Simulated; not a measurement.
# TaSe2 (P-3m1): a series of runs

The runs below take TaSe2 through single point, with PBE.

Program: an electronic-structure code. These are calculated values, not measurements. Logs are shortened: lines on timing, memory, paths and dates and some standing lists are left out, and cuts for length are marked.

### 1 The structure

It takes space group P-3m1 (No. 164, trigonal). Conventional cell: a = 3.510 Å, b = 3.510 Å, c = 6.600 Å, α = 90.00°, β = 90.00°, γ = 120.00°. Ta (site symmetry -3m) has 6 Se at 2.60 Å as nearest neighbours. Se (site symmetry 3m) has 3 Ta at 2.60 Å as nearest neighbours.

The cell is a database's computed one.

### 2 Single point, PBE

Contents of input.yaml:

```yaml
crystal:
  lattice:
    - [3.5098476785, 0.0, 0.0]
    - [-1.7549238393, 3.039617253, 0.0]
    - [0.0, 0.0, 6.59959885]
  atoms:
    - { symbol: Ta, position: [0.0, 0.0, 0.0] }
    - { symbol: Se, position: [0.3333333333, 0.6666666667, 0.24660727] }
    - { symbol: Se, position: [0.6666666667, 0.3333333333, 0.75339273] }
hamiltonian:
  xc: pbe
  pseudopotentials: { kind: paw }
kpoints:
  mp_grid: { grid: [9, 9, 4] }
scf:
  occupations: { method: gaussian, width: 0.016 }
output:
  forces: true
  stress: true
  eigenvalues: true
```

Potentials or basis: built-in PAW.

Started as:

```console
> dft run input.yaml --threads 2 --pin off --max-ram 5632MiB --backend cpu --events-out ev --progress --plain --runs-dir out
```

Output:

```text
Warning: RAYON_NUM_THREADS=2 ignored (pool sized by the plan → 2); use --threads N
Engine: dft, x86_64-unknown-linux-gnu
Pseudopotentials: kind: paw
Pseudopotential: Ta, paw, valence charge 13, recommended cutoff 420 eV (normal), Ta.paw
Pseudopotential: Se, paw, valence charge 16, recommended cutoff 420 eV (normal), Se.paw
Functional definition: PBE
  parameter kappa = 0.804
  parameter beta = 0.06672455060314922
  exchange = pbe_x(kappa = kappa, mu = beta*pi^2/3)
  correlation = pbe_c(beta = beta)
Crystal: 3 atoms, lattice volume = 70.408 Å³
Basis set: ecut = 420 eV, 1349 PW (Γ), exchange–correlation on 48×48×90 points (8 copies of the dense FFT grid, shifted against one another)
Bands: 27, of which v1, the nominal top of the filled ones, is band 23 counted from 1 (22 counted from 0)
Symmetry: 12 space group operations
Space group: P-3m1 (ITA 164), of the structure as read, at distance tolerance 4.1e-5 Å
k-points: 43 of 324
Non-local potential: Ta, projectors of the file, l = 0: 3, l = 1: 2, l = 2: 2, l = 3: 1
Non-local potential: Se, projectors of the file, l = 0: 2, l = 1: 2, l = 2: 3, l = 3: 1
PAW form: soft (Blöchl's): semilocal exchange-correlation on the pseudo side does not see the compensation charge
PAW one-centre angular grid: Ta, 590 points (default); XC on 64 Gauss nodes
PAW one-centre angular grid: Se, 590 points (default); XC on 64 Gauss nodes
Initial density: superposition of atomic densities (neutral atoms: chi_scale 0, normalization atom), corrected by the library's trained network
Initial wavefunctions: pseudopotential atomic-orbital guess
Functional: x = pbe(κ = 0.804, μ = 0.2195149727645171), c = pbe(β = 0.06672455060314922)
SCF iter   1: F=—  HF=-20872.781090 eV  |F-HF|=—  |Δ(HF+E_count)|=         —  Δρ=2.22e-3  dr2=3.58e-3  ethr=1.77e-3  ⟨swp⟩=6.3  Hψ=4937  notcnv=0
preconditioner: auto → LDOS  [insulator: Δε(μ)=0.020 eV  Ē_g=8.246 eV  σ=0.016 eV  W_gap=0.61  n_scr=22 (ndim 8)  ℏωp=18.2 eV  f_vac=0.097  D(μ)=4.36/eV (n_scr^D=36)  ε∞_Penn≈5.9  β→1.0]
SCF iter   2: F=—  HF=-20872.781521 eV  |F-HF|=—  |Δ(HF+E_count)|=   4.31e-4  Δρ=7.34e-4  dr2=2.16e-4  ethr=7.95e-6  ⟨swp⟩=2.0  Hψ=2593  notcnv=0  defer=18
SCF iter   3: F=—  HF=-20872.781540 eV  |F-HF|=—  |Δ(HF+E_count)|=   1.88e-5  Δρ=2.17e-4  dr2=6.95e-5  ethr=4.80e-7  ⟨swp⟩=2.0  Hψ=2112  notcnv=0  defer=18
SCF iter   4: F=—  HF=-20872.781528 eV  |F-HF|=—  |Δ(HF+E_count)|=   1.26e-5  Δρ=1.06e-4  dr2=1.57e-5  ethr=1.55e-7  ⟨swp⟩=1.2  Hψ=1151  notcnv=0  defer=18
SCF iter   5: F=—  HF=-20872.781527 eV  |F-HF|=—  |Δ(HF+E_count)|=   9.58e-7  Δρ=4.04e-5  dr2=3.09e-6  ethr=3.48e-8  ⟨swp⟩=2.4  Hψ=2071  notcnv=0  defer=18
SCF iter   6: F=—  HF=-20872.781526 eV  |F-HF|=—  |Δ(HF+E_count)|=   8.63e-7  Δρ=1.04e-5  dr2=1.78e-7  ethr=6.86e-9  ⟨swp⟩=2.0  Hψ=2059  notcnv=0  defer=18
SCF iter   7: F=-20872.781526 eV  HF=-20872.781526 eV  |F-HF|=2.05e-9  |Δ(HF+E_count)|=   1.20e-8  Δρ=2.87e-6  dr2=6.76e-9  ethr=2.22e-10  ⟨swp⟩=5.5  Hψ=3875  notcnv=0
SCF 1 converged in 7 iterations: F = -20872.781526 eV  dr2 = 6.76e-9
SCF converged after 7 iterations
Free energy (F): -20872.781526 eV
Harris-Foulkes:  -20872.781526 eV  (|F-HF|=2.05e-9)
Internal energy: -20872.781005 eV  (E = F + TS)
E sigma→0 (E₀):  -20872.781265 eV
Entropy (-TS):   -0.000521 eV (-0.174 meV/atom)
Fermi energy:    10.709873 eV
--- Per-component energies (eV) ---
  E_band       = -919.560435
  E_kinetic    = 602.812718
  E_local      = -5997.624862  (includes V_loc(G=0)·N_el)
  E_nonlocal   = -1177.449400
  E_hartree    = 2864.183628
  E_xc         = -427.284835
  E_vxc        = -400.933119  (∫ρ·V_xc dr)
  E_paw        = -12218.930271  (= ΣΔE_a)
  E_vpaw       = 325.268464  (= ΣTr[D̂ρ^β])
  E_aug_tail   = -0.000995  (compensation charges beyond the density's cutoff)
  E_ewald      = -4518.486989
  E_smearing   = -0.000521  (= −TS)
  E_closure    = 0.000000  (closes the sum)
  Σ components = -20872.781526   (vs F -20872.781526, Δ=0.00e0)
--- Forces (eV/Å), atoms counted from 1 ---
  atom   1  Ta    -0.00000000    -0.00000000     0.00000000
  atom   2  Se     0.00000000     0.00000000     0.31039559
  atom   3  Se    -0.00000000    -0.00000000    -0.31039559
  max |Σ_I F_I| component: 5.55e-17 eV/Å
--- Stress (GPa, compression-positive) ---
        0.521685      -0.000000       0.000000
        0.000000       0.521685       0.000000
        0.000000       0.000000       2.677256
  P = ⅓ Tr σ = 1.2402 GPa (12.402 kbar)
--- Band table (eV; the first three rows and the last of 43) ---
  k-point 0: bands = ["-58.0986", "-37.0638", "-37.0638", "-37.0634", "-37.0634", "-37.0539", "-37.0539", "-37.0535", "-37.0535", "-37.0480", "-37.0476", "-24.5628", "-24.5628", "-24.5237", "-3.9360", "-2.5788", "4.3767", "7.4881", "7.4881", "9.4021", "10.5817", "10.5817", "10.6793", "10.8721", "10.8721", "14.5986", "14.5986"]
  k-point 1: bands = ["-58.0986", "-37.0639", "-37.0639", "-37.0634", "-37.0634", "-37.0538", "-37.0538", "-37.0535", "-37.0535", "-37.0479", "-37.0476", "-24.5628", "-24.5628", "-24.5237", "-3.8640", "-2.7012", "4.7303", "7.4975", "7.4975", "8.4008", "10.5355", "10.5355", "10.8673", "10.8673", "11.1897", "14.7087", "14.7087"]
  k-point 2: bands = ["-58.0986", "-37.0639", "-37.0639", "-37.0634", "-37.0634", "-37.0538", "-37.0538", "-37.0535", "-37.0535", "-37.0479", "-37.0477", "-24.5628", "-24.5628", "-24.5237", "-3.7757", "-2.8381", "5.2149", "7.5071", "7.5071", "7.5470", "10.4906", "10.4906", "10.8624", "10.8624", "11.4211", "14.8217", "14.8217"]
  k-point 42: bands = ["-58.0915", "-37.0636", "-37.0627", "-37.0627", "-37.0623", "-37.0540", "-37.0540", "-37.0536", "-37.0536", "-37.0467", "-37.0467", "-24.6835", "-24.6835", "-24.4816", "-2.1316", "-2.1316", "5.6386", "5.8192", "5.8192", "7.2515", "7.4876", "7.4876", "11.9757", "11.9786", "11.9786", "15.1765", "15.1765"]
```

Wall time 2.4 s (2 threads of Intel Xeon Platinum 8175M at 2.50GHz (Skylake/Cascade Lake), shared host); peak memory 0.44 GiB.

Results:

```yaml
Free_energy: -20872.7815 eV
Pressure: 1.2 GPa
Largest_force: 0.310 eV/Å
Band_gap_on_the_k_mesh: none (metal or under the smearing width)
```

Forces in eV/Å, atoms in the order of the input:
```
Ta   0.000  0.000  0.000
Se   0.000  0.000  0.310
Se   0.000  0.000 -0.310
```

Caveat: this functional lacks dispersion, which binds the layers, so the pressure and a relaxed spacing across them are unreliable.

### 3 Single point, PBE

input.yaml: that of step 2 with these lines changed.

```diff
@@ -15,3 +15,3 @@
 scf:
-  occupations: { method: gaussian, width: 0.016 }
+  occupations: { method: gaussian, width: 0.017 }
 output:
```

Potentials or basis: built-in PAW.

Started as:

```console
> dft run input.yaml --threads 2 --pin off --max-ram 5632MiB --backend cpu --events-out ev --progress --plain --runs-dir out
```

Output:

```text
Warning: RAYON_NUM_THREADS=2 ignored (pool sized by the plan → 2); use --threads N
[... 9 set-up lines as earlier in the session ...]
Crystal: 3 atoms, lattice volume = 70.408 Å³
Basis set: ecut = 420 eV, 1349 PW (Γ), exchange–correlation on 48×48×90 points (8 copies of the dense FFT grid, shifted against one another)
Bands: 27, of which v1, the nominal top of the filled ones, is band 23 counted from 1 (22 counted from 0)
[... 2 set-up lines as earlier in the session ...]
k-points: 43 of 324
[... 8 set-up lines as earlier in the session ...]
SCF iter   1: F=—  HF=-20872.781127 eV  |F-HF|=—  |Δ(HF+E_count)|=         —  Δρ=2.22e-3  dr2=3.59e-3  ethr=1.77e-3  ⟨swp⟩=6.3  Hψ=4937  notcnv=0
preconditioner: auto → LDOS  [insulator: Δε(μ)=0.020 eV  Ē_g=8.246 eV  σ=0.017 eV  W_gap=0.58  n_scr=22 (ndim 8)  ℏωp=18.2 eV  f_vac=0.097  D(μ)=4.40/eV (n_scr^D=36)  ε∞_Penn≈5.9  β→1.0]
SCF iter   2: F=—  HF=-20872.781555 eV  |F-HF|=—  |Δ(HF+E_count)|=   4.29e-4  Δρ=7.36e-4  dr2=2.17e-4  ethr=7.97e-6  ⟨swp⟩=2.0  Hψ=2593  notcnv=0  defer=18
SCF iter   3: F=—  HF=-20872.781574 eV  |F-HF|=—  |Δ(HF+E_count)|=   1.90e-5  Δρ=2.20e-4  dr2=7.17e-5  ethr=4.82e-7  ⟨swp⟩=2.0  Hψ=2112  notcnv=0  defer=18
SCF iter   4: F=—  HF=-20872.781562 eV  |F-HF|=—  |Δ(HF+E_count)|=   1.27e-5  Δρ=1.09e-4  dr2=1.68e-5  ethr=1.59e-7  ⟨swp⟩=1.2  Hψ=1150  notcnv=0  defer=18
SCF iter   5: F=—  HF=-20872.781561 eV  |F-HF|=—  |Δ(HF+E_count)|=   1.02e-6  Δρ=4.19e-5  dr2=3.33e-6  ethr=3.73e-8  ⟨swp⟩=2.6  Hψ=2117  notcnv=0  defer=18
SCF iter   6: F=—  HF=-20872.781560 eV  |F-HF|=—  |Δ(HF+E_count)|=   9.19e-7  Δρ=1.08e-5  dr2=1.96e-7  ethr=7.40e-9  ⟨swp⟩=2.0  Hψ=2054  notcnv=0  defer=18
SCF iter   7: F=-20872.781560 eV  HF=-20872.781560 eV  |F-HF|=2.02e-9  |Δ(HF+E_count)|=   1.26e-8  Δρ=2.95e-6  dr2=7.16e-9  ethr=2.22e-10  ⟨swp⟩=5.6  Hψ=3883  notcnv=0
SCF 1 converged in 7 iterations: F = -20872.781560 eV  dr2 = 7.16e-9
SCF converged after 7 iterations
Free energy (F): -20872.781560 eV
Harris-Foulkes:  -20872.781560 eV  (|F-HF|=2.02e-9)
Internal energy: -20872.780958 eV  (E = F + TS)
E sigma→0 (E₀):  -20872.781259 eV
Entropy (-TS):   -0.000602 eV (-0.201 meV/atom)
Fermi energy:    10.709939 eV
--- Per-component energies (eV) ---
  E_band       = -919.560139
  E_kinetic    = 602.812830
  E_local      = -5997.624890  (includes V_loc(G=0)·N_el)
  E_nonlocal   = -1177.449597
  E_hartree    = 2864.183732
  E_xc         = -427.284934
  E_vxc        = -400.933237  (∫ρ·V_xc dr)
  E_paw        = -12218.930114  (= ΣΔE_a)
  E_vpaw       = 325.268723  (= ΣTr[D̂ρ^β])
  E_aug_tail   = -0.000995  (compensation charges beyond the density's cutoff)
  E_ewald      = -4518.486989
  E_smearing   = -0.000602  (= −TS)
  E_closure    = 0.000000  (closes the sum)
  Σ components = -20872.781560   (vs F -20872.781560, Δ=0.00e0)
--- Forces (eV/Å), atoms counted from 1 ---
  atom   1  Ta     0.00000000    -0.00000000     0.00000000
  atom   2  Se     0.00000000     0.00000000     0.31049880
  atom   3  Se     0.00000000    -0.00000000    -0.31049880
  max |Σ_I F_I| component: 2.31e-18 eV/Å
--- Stress (GPa, compression-positive) ---
        0.521721      -0.000000       0.000000
       -0.000000       0.521721       0.000000
       -0.000000       0.000000       2.678938
  P = ⅓ Tr σ = 1.2408 GPa (12.408 kbar)
--- Band table (eV; the first three rows and the last of 43) ---
  k-point 0: bands = ["-58.0987", "-37.0638", "-37.0638", "-37.0634", "-37.0634", "-37.0538", "-37.0538", "-37.0535", "-37.0535", "-37.0479", "-37.0476", "-24.5628", "-24.5628", "-24.5238", "-3.9360", "-2.5787", "4.3767", "7.4881", "7.4881", "9.4021", "10.5817", "10.5817", "10.6793", "10.8721", "10.8721", "14.5986", "14.5986"]
  k-point 1: bands = ["-58.0987", "-37.0638", "-37.0638", "-37.0633", "-37.0633", "-37.0538", "-37.0538", "-37.0535", "-37.0535", "-37.0479", "-37.0476", "-24.5629", "-24.5629", "-24.5238", "-3.8639", "-2.7012", "4.7303", "7.4975", "7.4975", "8.4008", "10.5355", "10.5355", "10.8673", "10.8673", "11.1897", "14.7087", "14.7087"]
  k-point 2: bands = ["-58.0987", "-37.0639", "-37.0639", "-37.0633", "-37.0633", "-37.0538", "-37.0538", "-37.0535", "-37.0535", "-37.0478", "-37.0477", "-24.5629", "-24.5629", "-24.5238", "-3.7757", "-2.8381", "5.2149", "7.5071", "7.5071", "7.5470", "10.4906", "10.4906", "10.8623", "10.8623", "11.4211", "14.8217", "14.8217"]
  k-point 42: bands = ["-58.0916", "-37.0635", "-37.0627", "-37.0627", "-37.0622", "-37.0539", "-37.0539", "-37.0536", "-37.0536", "-37.0467", "-37.0467", "-24.6836", "-24.6836", "-24.4817", "-2.1315", "-2.1315", "5.6386", "5.8192", "5.8192", "7.2516", "7.4876", "7.4876", "11.9756", "11.9786", "11.9786", "15.1765", "15.1765"]
```

It took 2.4 s on 2 threads of Intel Xeon Platinum 8175M at 2.50GHz (Skylake/Cascade Lake), shared host; peak memory 0.45 GiB.

What came out:

```yaml
Free_energy: -20872.7816 eV
Pressure: 1.2 GPa
Largest_force: 0.310 eV/Å
Band_gap_on_the_k_mesh: none (metal or under the smearing width)
```

Forces on the atoms (eV/Å):
```
Ta   0.000  0.000  0.000
Se   0.000  0.000  0.310
Se   0.000  0.000 -0.310
```

Caveat: this functional lacks dispersion, which binds the layers, so the pressure and a relaxed spacing across them are unreliable. The run has no spin-orbit coupling, so splittings on Ta are missing.

### 4 Single point, PBE

input.yaml: that of step 3 with these lines changed.

```diff
@@ -15,3 +15,3 @@
 scf:
-  occupations: { method: gaussian, width: 0.017 }
+  occupations: { method: gaussian, width: 0.018 }
 output:
```

Started as:

```console
> dft run input.yaml --threads 2 --pin off --max-ram 5632MiB --backend cpu --events-out ev --progress --plain --runs-dir out
```

Run time: 2.5 s. Hardware: 2 threads of Intel Xeon Platinum 8175M at 2.50GHz (Skylake/Cascade Lake), shared host; peak memory 0.44 GiB.

The run converged. Its results:

```yaml
Free_energy: -20872.7816 eV
Pressure: 1.2 GPa
Largest_force: 0.311 eV/Å
Band_gap_on_the_k_mesh: none (metal or under the smearing width)
```

Forces in eV/Å, atoms in the order of the input:
```
Ta   0.000  0.000  0.000
Se   0.000  0.000  0.311
Se   0.000  0.000 -0.311
```

Stress tensor (GPa, compression positive):
```
0.52 0.00 0.00
0.00 0.52 0.00
0.00 0.00 2.68
```

Levels at points of the mesh, in eV from the Fermi level:
```csv
k point,band 21,band 22,band 23,band 24,band 25,band 26
"(0.00, 0.00, 0.00)",-0.13,-0.13,-0.03,0.16,0.16,3.89
"(0.00, 0.00, -0.50)",-0.22,-0.22,0.15,0.15,0.71,4.11
```

Caveat: this functional lacks dispersion, which binds the layers, so the pressure and a relaxed spacing across them are unreliable. The run has no spin-orbit coupling, so splittings on Ta are missing.

### 5 Single point, PBE

input.yaml: that of step 4 with these lines changed.

```diff
@@ -15,3 +15,3 @@
 scf:
-  occupations: { method: gaussian, width: 0.018 }
+  occupations: { method: gaussian, width: 0.019 }
 output:
```

Potentials or basis: built-in PAW.

Started as:

```console
> dft run input.yaml --threads 2 --pin off --max-ram 5632MiB --backend cpu --events-out ev --progress --plain --runs-dir out
```

Output:

```text
Warning: RAYON_NUM_THREADS=2 ignored (pool sized by the plan → 2); use --threads N
[... 9 set-up lines as earlier in the session ...]
Crystal: 3 atoms, lattice volume = 70.408 Å³
[... 47 lines left out ...]
  atom   2  Se     0.00000000     0.00000000     0.31071113
  atom   3  Se    -0.00000000    -0.00000000    -0.31071113
  max |Σ_I F_I| component: 3.47e-18 eV/Å
--- Stress (GPa, compression-positive) ---
        0.521577      -0.000000       0.000000
       -0.000000       0.521577       0.000000
        0.000000       0.000000       2.681897
  P = ⅓ Tr σ = 1.2417 GPa (12.417 kbar)
--- Band table (eV; the first three rows and the last of 43) ---
  k-point 0: bands = ["-58.0988", "-37.0637", "-37.0637", "-37.0633", "-37.0633", "-37.0538", "-37.0538", "-37.0534", "-37.0534", "-37.0479", "-37.0475", "-24.5630", "-24.5630", "-24.5239", "-3.9360", "-2.5787", "4.3767", "7.4881", "7.4881", "9.4021", "10.5817", "10.5817", "10.6793", "10.8720", "10.8720", "14.5985", "14.5985"]
  k-point 1: bands = ["-58.0988", "-37.0638", "-37.0638", "-37.0633", "-37.0633", "-37.0537", "-37.0537", "-37.0534", "-37.0534", "-37.0478", "-37.0475", "-24.5630", "-24.5630", "-24.5239", "-3.8639", "-2.7012", "4.7302", "7.4975", "7.4975", "8.4008", "10.5355", "10.5355", "10.8672", "10.8672", "11.1896", "14.7087", "14.7087"]
  k-point 2: bands = ["-58.0988", "-37.0638", "-37.0638", "-37.0633", "-37.0633", "-37.0537", "-37.0537", "-37.0535", "-37.0535", "-37.0478", "-37.0476", "-24.5630", "-24.5630", "-24.5239", "-3.7757", "-2.8381", "5.2149", "7.5070", "7.5070", "7.5470", "10.4906", "10.4906", "10.8623", "10.8623", "11.4210", "14.8217", "14.8217"]
  k-point 42: bands = ["-58.0917", "-37.0635", "-37.0626", "-37.0626", "-37.0622", "-37.0539", "-37.0539", "-37.0535", "-37.0535", "-37.0466", "-37.0466", "-24.6837", "-24.6837", "-24.4818", "-2.1315", "-2.1315", "5.6386", "5.8192", "5.8192", "7.2516", "7.4876", "7.4876", "11.9755", "11.9785", "11.9785", "15.1764", "15.1764"]
```

Run time: 2.4 s. Hardware: 2 threads of Intel Xeon Platinum 8175M at 2.50GHz (Skylake/Cascade Lake), shared host; peak memory 0.45 GiB.

What came out:

| Quantity | Value |
| --- | --- |
| Free energy | -20872.7816 eV |
| Pressure | 1.2 GPa |
| Largest force | 0.311 eV/Å |
| Band gap on the k mesh | none (metal or under the smearing width) |

Forces in eV/Å, atoms in the order of the input:
```
Ta   0.000  0.000  0.000
Se   0.000  0.000  0.311
Se   0.000  0.000 -0.311
```

Stress tensor (GPa, compression positive):
```
0.52 0.00 0.00
0.00 0.52 0.00
0.00 0.00 2.68
```

Levels at points of the mesh, in eV from the Fermi level:
| k point | band 20 | band 21 | band 22 | band 23 | band 24 | band 25 | band 26 | band 27 |
| --- | --- | --- | --- | --- | --- | --- | --- | --- |
| (0.00, 0.00, 0.00) | -1.31 | -0.13 | -0.13 | -0.03 | 0.16 | 0.16 | 3.89 | 3.89 |
| (0.00, 0.00, -0.50) | -3.16 | -0.22 | -0.22 | 0.15 | 0.15 | 0.71 | 4.11 | 4.11 |

Caveat: this functional lacks dispersion, which binds the layers, so the pressure and a relaxed spacing across them are unreliable. The run has no spin-orbit coupling, so splittings on Ta are missing.

### 6 Single point, PBE

input.yaml: that of step 5 with these lines changed.

```diff
@@ -15,3 +15,3 @@
 scf:
-  occupations: { method: gaussian, width: 0.019 }
+  occupations: { method: gaussian, width: 0.02 }
 output:
```

Potentials or basis: built-in PAW.

Started as:

```console
> dft run input.yaml --threads 2 --pin off --max-ram 5632MiB --backend cpu --events-out ev --progress --plain --runs-dir out
```

Wall time 2.3 s (2 threads of Intel Xeon Platinum 8175M at 2.50GHz (Skylake/Cascade Lake), shared host); peak memory 0.42 GiB.

Results (log left out):

```
Free energy            : -20872.7817 eV
Pressure               : 1.2 GPa
Largest force          : 0.311 eV/Å
Band gap on the k mesh : none (metal or under the smearing width)
```

Forces on the atoms (eV/Å):
```
Ta   0.000  0.000  0.000
Se   0.000  0.000  0.311
Se   0.000  0.000 -0.311
```

Stress tensor (GPa, compression positive):
```
0.52 0.00 0.00
0.00 0.52 0.00
0.00 0.00 2.68
```

Levels at points of the mesh, in eV from the Fermi level:
| k point | band 19 | band 20 | band 21 | band 22 | band 23 | band 24 | band 25 | band 26 | band 27 |
| --- | --- | --- | --- | --- | --- | --- | --- | --- | --- |
| (0.00, 0.00, 0.00) | -3.22 | -1.31 | -0.13 | -0.13 | -0.03 | 0.16 | 0.16 | 3.89 | 3.89 |
| (0.00, 0.00, -0.50) | -3.20 | -3.16 | -0.22 | -0.22 | 0.15 | 0.15 | 0.71 | 4.11 | 4.11 |

Caveat: this functional lacks dispersion, which binds the layers, so the pressure and a relaxed spacing across them are unreliable.

### 7 Overview

| smearing | gap on the mesh (eV) | pressure (GPa) | largest force (eV/Å) |
| --- | --- | --- | --- |
| gaussian 0.016 eV | none | 1.2 | 0.31 |
| gaussian 0.017 eV | none | 1.2 | 0.31 |
| gaussian 0.018 eV | none | 1.2 | 0.31 |
| gaussian 0.019 eV | none | 1.2 | 0.31 |
| gaussian 0.02 eV | none | 1.2 | 0.31 |

Alike in all rows: task single point; level PBE; potentials or basis built-in PAW; no spin polarisation; cell as given; k mesh 9 × 9 × 4; cutoff (eV) 420.

Every run on the cell as given and a fine mesh finds a metal.

Caveats: this functional lacks dispersion, which binds the layers, so the pressure and a relaxed spacing across them are unreliable.

Total energies depend on the potentials used, so only differences within one code and one set of settings carry meaning.
